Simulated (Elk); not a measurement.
Here is an Elk 11.2.3 (patched build) calculation.

Contents of elk.in:

```
tasks
  0

xctype
  22

rgkmax
  10.0

gmaxvr
  20.0

lmaxapw
  10

lmaxo
  10

nrmtscf
  1.5

nxlo
  2

lorbcnd
  .true.

nempty
  8

epspot
  1e-06

epsengy
  1e-05

maxscl
  120

stype
  3

swidth
  0.001837466

tforce
  .true.

sppath
  './'

avec
  -3.14666044889 3.13960610126 3.02188561233
  3.17547499283 -3.22211721304 3.13321126806
  3.03213548683 3.10759225098 -3.10439672411

atoms
  1
  'Ti.in'
  1
  -0.0072040000 0.0071160000 0.0068240000   0.000 0.000 0.000

ngridk
  11 11 11
```

Contents of Ti.in:

```
 'Ti'                                       : spsymb
 'titanium'                                 : spname
  -22.0000                                  : spzn
   87256.20317                              : spmass
  0.426401E-06    2.4000    49.1981    500    : rminsp, rmt, rmaxsp, nrmt
   9                                        : nstsp
   1   0   1   2.00000  T                   : nsp, lsp, ksp, occsp, spcore
   2   0   1   2.00000  T
   2   1   1   2.00000  T
   2   1   2   4.00000  T
   3   0   1   2.00000  F
   3   1   1   2.00000  F
   3   1   2   4.00000  F
   3   2   2   2.00000  F
   4   0   1   2.00000  F
   1                                        : apword
    0.1500   0  F                           : apwe0, apwdm, apwve
   0                                        : nlx
   5                                        : nlorb
   0   2                                    : lorbl, lorbord
    0.1500   0  F                           : lorbe0, lorbdm, lorbve
    0.1500   1  F
   1   2                                    : lorbl, lorbord
    0.1500   0  F                           : lorbe0, lorbdm, lorbve
    0.1500   1  F
   2   2                                    : lorbl, lorbord
    0.1500   0  F                           : lorbe0, lorbdm, lorbve
    0.1500   1  F
   0   2                                    : lorbl, lorbord
    0.1500   0  F                           : lorbe0, lorbdm, lorbve
   -2.2872   0  T
   1   2                                    : lorbl, lorbord
    0.1500   0  F                           : lorbe0, lorbdm, lorbve
   -1.4164   0  T
```

Potentials or basis: APW+lo converged.

Launch:

```bash
$ OMP_NUM_THREADS=2 elk
```

Problem. Estimate the density of states at the Fermi level.

Solution. 2.57 states/eV per cell.

Problem. What does it give for the band gap on the k mesh?

Solution. None (metal or under the smearing width).

Run time: the PBEsol single point behind this took 5 min (wall time) on 2 threads of Arm Neoverse N1. The host was shared with other jobs.
